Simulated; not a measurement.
This script for a convergence test of the plane-wave cutoff of SbAs, space group R-3m with the program's Python interface holds a mistake.

The script, `sbas_ecut.py`:
```python
"""Cutoff test for SbAs."""

import warnings

import dft as az


def main() -> None:
    warnings.simplefilter("ignore", az.DeckWarning)

    cell = (
        az.Lattice.of([2.01275, 1.162062, 3.612333], [-2.01275, 1.162062, 3.612333], [0.0, -2.324124, 3.612333])
        .atom("Sb", [0.5, 0.5, 0.5])
        .atom("As", [0.0, 0.0, 0.0])
    )

    model = cell.calculation()
    model = model.kpoints(mesh=(5, 5, 5), center="gamma")
    model = model.functional("pbe")
    model = model.occupations("fixed")
    model = model.band_table()

    rows = []
    for value in [250, 350, 450, 550, 650, 750]:
        rep = model.basis(value).run(threads=1, backend="cpu").report
        rows.append((value, rep["free_energy_ev"] / len(rep["lattice"]["sites"]), rep["n_iterations"], rep["gap_by_band_count_ev"], rep["n_pw"]))

    print(" cutoff (eV)   F/atom (eV)    iterations  gap by band count (eV)   plane waves")
    for row in rows:
        print(f"{str(row[0]):>12s}  {row[1]:12.5f}  {row[2]:12d}  {row[3]:22.3f}  {row[4]:12d}")

    # differences from the last row
    for row in rows[:-1]:
        shift = 1000 * (row[1] - rows[-1][1])
        print(f"{row[0]}: {shift:+.2f} meV/atom" + ("  (within 1 meV)" if abs(shift) < 1 else ""))


if __name__ == "__main__":
    main()
```

Running `python sbas_ecut.py` prints:
```text
RunWarning: iter 1: σ=0 fill of 15 bands saw a band overlap (occupied 10.6964 eV > unoccupied 10.2954 eV) — on an unconverged iterate often a transient of an unconverged empty band; one that stands [...]
RunWarning: the bands overlap at the fill by count (15 filled at each k-point of a channel): the highest filled level, 10.643168 eV at k-index 10, stands 0.4009 eV over the lowest empty one, [...]
 cutoff (eV)   F/atom (eV)    iterations  gap by band count (eV)   plane waves
         250   -5669.32324             7                  -0.401           453
         350   -5670.23006             6                  -0.439           755
         450   -5670.23432             6                  -0.439          1093
         550   -5670.23487             6                  -0.439          1513
         650   -5670.23495             6                  -0.439          1911
         750   -5670.23496             6                  -0.439          2339
250: +911.72 meV/atom
350: +4.90 meV/atom
450: +0.65 meV/atom  (within 1 meV)
550: +0.09 meV/atom  (within 1 meV)
650: +0.02 meV/atom  (within 1 meV)
```
(Warnings from the package without file and line, shortened, repeats left out.)

The script ran to its end, but the result can't be trusted. Why?

The fault: fixed occupations, though the bands overlap at this level of theory. The change:

```diff
--- before
+++ after
@@ -19,4 +19,3 @@
     model = model.functional("pbe")
-    model = model.occupations("fixed")
-    model = model.band_table()
+    model = model.occupations("fermi_dirac", width=0.1)
 
@@ -25,7 +24,7 @@
         rep = model.basis(value).run(threads=1, backend="cpu").report
-        rows.append((value, rep["free_energy_ev"] / len(rep["lattice"]["sites"]), rep["n_iterations"], rep["gap_by_band_count_ev"], rep["n_pw"]))
+        rows.append((value, rep["free_energy_ev"] / len(rep["lattice"]["sites"]), rep["n_iterations"], rep["n_pw"]))
 
-    print(" cutoff (eV)   F/atom (eV)    iterations  gap by band count (eV)   plane waves")
+    print(" cutoff (eV)   F/atom (eV)    iterations   plane waves")
     for row in rows:
-        print(f"{str(row[0]):>12s}  {row[1]:12.5f}  {row[2]:12d}  {row[3]:22.3f}  {row[4]:12d}")
+        print(f"{str(row[0]):>12s}  {row[1]:12.5f}  {row[2]:12d}  {row[3]:12d}")
```

The mended script runs so:

```console
$ python sbas_ecut.py
 cutoff (eV)   F/atom (eV)    iterations   plane waves
         250   -5669.35081             7           453
         350   -5670.25967             7           755
         450   -5670.26392             7          1093
         550   -5670.26448             7          1513
         650   -5670.26455             7          1911
         750   -5670.26457             7          2339
250: +913.76 meV/atom
350: +4.90 meV/atom
450: +0.65 meV/atom  (within 1 meV)
550: +0.09 meV/atom  (within 1 meV)
650: +0.02 meV/atom  (within 1 meV)
```

For a metal this k-point mesh is coarse: on a finer one energies can move by several to tens of meV an atom and pressures by half a GPa or more, differences at one mesh by less. The starting cell is as deposited in a crystallographic database; the results hold for this polymorph, which needn't be the stable one. Shifts are counted from the last row, which is itself no proven limit. The script silences the warnings on its input, which a real study should read. Hardware and time: 8 s on 1 thread of Arm Neoverse V1 (shared host), peak memory 0.42 GiB.

(Lines on the test bed's own set-up are left out of the output.)
